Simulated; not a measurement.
Sr₂HN (R-3m): zone-centre phonons and dielectric response

Perturbation theory with PBEsol on the PBEsol cell, ground state and force constants on a 6×6×6 mesh. No spin polarisation and no zero-point or thermal motion.

Space group R-3m (No. 166), trigonal; a = 3.766 Å, c = 18.729 Å in the conventional setting, 19.17 Å³ an atom. Sr is surrounded by 3 N at 2.56 Å and 3 H at 2.80 Å; H is surrounded by 6 Sr at 2.80 Å; N is surrounded by 6 Sr at 2.56 Å.

```
CELL_PARAMETERS angstrom
1.88310 1.08721 6.24303
-1.88310 1.08721 6.24303
0.00000 -2.17441 6.24303
ATOMIC_POSITIONS crystal
Sr 0.76096 0.76096 0.76096
Sr 0.23904 0.23904 0.23904
H 0.00000 0.00000 0.00000
N 0.50000 0.50000 0.50000
```

Optical modes without the longitudinal term:
```csv
ω (cm⁻¹),degeneracy,"IR intensity, summed over the level ((D/Å)²/amu)"
107,2,0.00
201,1,0.00
243,2,69.69
350,1,26.13
499,2,39.74
699,1,27.00
```

All optical modes at Γ are real, from 107 to 699 cm⁻¹ without the longitudinal term; this says nothing of other wave vectors. With the long-range field the highest mode reaches 815 cm⁻¹. Of the real levels 4 are infrared active, the strongest at 243 cm⁻¹.

ε∞: 5.90 along x and y, 5.62 along z. With the ions relaxed, ε⁰ is 24.5 along x and y, 13.1 along z. Born charges, averaged over directions: Sr +2.22, H -1.21, N -3.22 e.

For comparison, on the r2SCAN cell the mean ε∞ is 5.04 with r2SCAN (ground state on 6×6×6; least gap 2.11 eV), 5.58 with PBE (ground state on 6×6×6; least gap 1.84 eV).

Timing: 8 timed runs behind this took 4.8 s to 2.9 min of wall time each (median 25 s), on 2 threads of Arm Neoverse V1. Of these: PBE band structure (4 atoms), 4.8 s; r2SCAN single point (4 atoms), 8.8 s; PBE relaxation (4 atoms), 15 s; PBEsol relaxation (4 atoms), 21 s; r2SCAN relaxation (4 atoms), 29 s; PBEsol phonon run, 89 s. The times give a sense of scale, and aren't a controlled comparison. The hosts were shared, and the program was a development build.
